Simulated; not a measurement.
Input, command and steps of a relaxation.

```yaml
crystal:
  lattice:
    - [0.0, 4.6670984788, 4.6670984788]
    - [4.6670984788, 0.0, 4.6670984788]
    - [4.6670984788, 4.6670984788, 0.0]
  atoms:
    - { symbol: Hf, position: [0.625, 0.625, 0.125] }
    - { symbol: Hf, position: [0.625, 0.625, 0.625] }
    - { symbol: Hf, position: [0.25, 0.25, 0.25] }
    - { symbol: Hf, position: [0.625, 0.125, 0.625] }
    - { symbol: Hf, position: [0.0, 0.0, 0.0] }
    - { symbol: Hf, position: [0.125, 0.625, 0.625] }
    - { symbol: "N", position: [0.8670727177, 0.8670727177, 0.398781847] }
    - { symbol: "N", position: [0.8670727177, 0.398781847, 0.8670727177] }
    - { symbol: "N", position: [0.398781847, 0.8670727177, 0.8670727177] }
    - { symbol: "N", position: [0.8670727177, 0.8670727177, 0.8670727177] }
    - { symbol: "N", position: [0.3829272823, 0.3829272823, 0.3829272823] }
    - { symbol: "N", position: [0.851218153, 0.3829272823, 0.3829272823] }
    - { symbol: "N", position: [0.3829272823, 0.3829272823, 0.851218153] }
    - { symbol: "N", position: [0.3829272823, 0.851218153, 0.3829272823] }
basis:
  ecutwfc: 500
kpoints:
  mp_grid: { grid: [6, 6, 6] }
hamiltonian:
  xc: r2scan
scf:
  occupations: { method: gaussian, width: 0.02 }
output:
  forces: true
  stress: true
  eigenvalues: true
relax:
  adjacent_minimum: "off"
  f_tol: 0.01
  max_steps: 30
```

```bash
dft run input.yaml --threads 4 --pin off --max-ram 10240MiB --backend cpu --events-out ev --progress --plain --runs-dir out
```

The calculation used an electronic-structure code, DFT r2SCAN, scalar-relativistic, plane waves, PAW.

The volume is held at 1.1 times that of the relaxed cell.

Of 3 frames 3 are shown, positions in Å and forces in eV/Å; the SCF threshold varies from step to step.

```xyz
14
Lattice="0.0000 4.6671 4.6671 4.6671 0.0000 4.6671 4.6671 4.6671 0.0000" Properties=species:S:1:pos:R:3:forces:R:3 pbc="T T T" step=1 free_energy_over_end_meV_per_atom=0.03
Hf    3.5003    3.5003    5.8339    0.0000    0.0000    0.0000
Hf    5.8339    5.8339    5.8339    0.0000    0.0000    0.0000
Hf    2.3335    2.3335    2.3335    0.0000    0.0000    0.0000
Hf    3.5003    5.8339    3.5003    0.0000    0.0000    0.0000
Hf    0.0000    0.0000    0.0000    0.0000    0.0000    0.0000
Hf    5.8339    3.5003    3.5003    0.0000    0.0000    0.0000
N     5.9079    5.9079    8.0934    0.0317    0.0317   -0.0317
N     5.9079    8.0934    5.9079    0.0317   -0.0317    0.0317
N     8.0934    5.9079    5.9079   -0.0317    0.0317    0.0317
N     8.0934    8.0934    8.0934   -0.0317   -0.0317   -0.0317
N     3.5743    3.5743    3.5743    0.0317    0.0317    0.0317
N     3.5743    5.7599    5.7599    0.0317   -0.0317   -0.0317
N     5.7599    5.7599    3.5743   -0.0317   -0.0317    0.0317
N     5.7599    3.5743    5.7599   -0.0317    0.0317   -0.0317
14
Lattice="0.0000 4.6671 4.6671 4.6671 0.0000 4.6671 4.6671 4.6671 0.0000" Properties=species:S:1:pos:R:3:forces:R:3 pbc="T T T" step=2 free_energy_over_end_meV_per_atom=0.01
Hf    3.5003    3.5003    5.8339    0.0000    0.0000    0.0000
Hf    5.8339    5.8339    5.8339    0.0000    0.0000    0.0000
Hf    2.3335    2.3335    2.3335    0.0000    0.0000    0.0000
Hf    3.5003    5.8339    3.5003    0.0000    0.0000    0.0000
Hf    0.0000    0.0000    0.0000    0.0000    0.0000    0.0000
Hf    5.8339    3.5003    3.5003    0.0000    0.0000    0.0000
N     5.9096    5.9096    8.0917   -0.0140   -0.0140    0.0140
N     5.9096    8.0917    5.9096   -0.0140    0.0140   -0.0140
N     8.0917    5.9096    5.9096    0.0140   -0.0140   -0.0140
N     8.0917    8.0917    8.0917    0.0140    0.0140    0.0140
N     3.5760    3.5760    3.5760   -0.0140   -0.0140   -0.0140
N     3.5760    5.7582    5.7582   -0.0140    0.0140    0.0140
N     5.7582    5.7582    3.5760    0.0140    0.0140   -0.0140
N     5.7582    3.5760    5.7582    0.0140   -0.0140    0.0140
14
Lattice="0.0000 4.6671 4.6671 4.6671 0.0000 4.6671 4.6671 4.6671 0.0000" Properties=species:S:1:pos:R:3:forces:R:3 pbc="T T T" step=3 free_energy_over_end_meV_per_atom=0.00
Hf    3.5003    3.5003    5.8339    0.0000    0.0000    0.0000
Hf    5.8339    5.8339    5.8339    0.0000    0.0000    0.0000
Hf    2.3335    2.3335    2.3335    0.0000    0.0000    0.0000
Hf    3.5003    5.8339    3.5003    0.0000    0.0000    0.0000
Hf    0.0000    0.0000    0.0000    0.0000    0.0000    0.0000
Hf    5.8339    3.5003    3.5003    0.0000    0.0000    0.0000
N     5.9091    5.9091    8.0922    0.0001    0.0001   -0.0001
N     5.9091    8.0922    5.9091    0.0001   -0.0001    0.0001
N     8.0922    5.9091    5.9091   -0.0001    0.0001    0.0001
N     8.0922    8.0922    8.0922   -0.0001   -0.0001   -0.0001
N     3.5755    3.5755    3.5755    0.0001    0.0001    0.0001
N     3.5755    5.7587    5.7587    0.0001   -0.0001   -0.0001
N     5.7587    5.7587    3.5755   -0.0001   -0.0001    0.0001
N     5.7587    3.5755    5.7587   -0.0001    0.0001   -0.0001
```

It took 29 s on 4 threads of Oxide Virtual Turin-like Processor (Zen 5), on a shared host, peak memory 1.6 GiB.

Spin–orbit coupling is left out, which can shift energies with elements as heavy as these.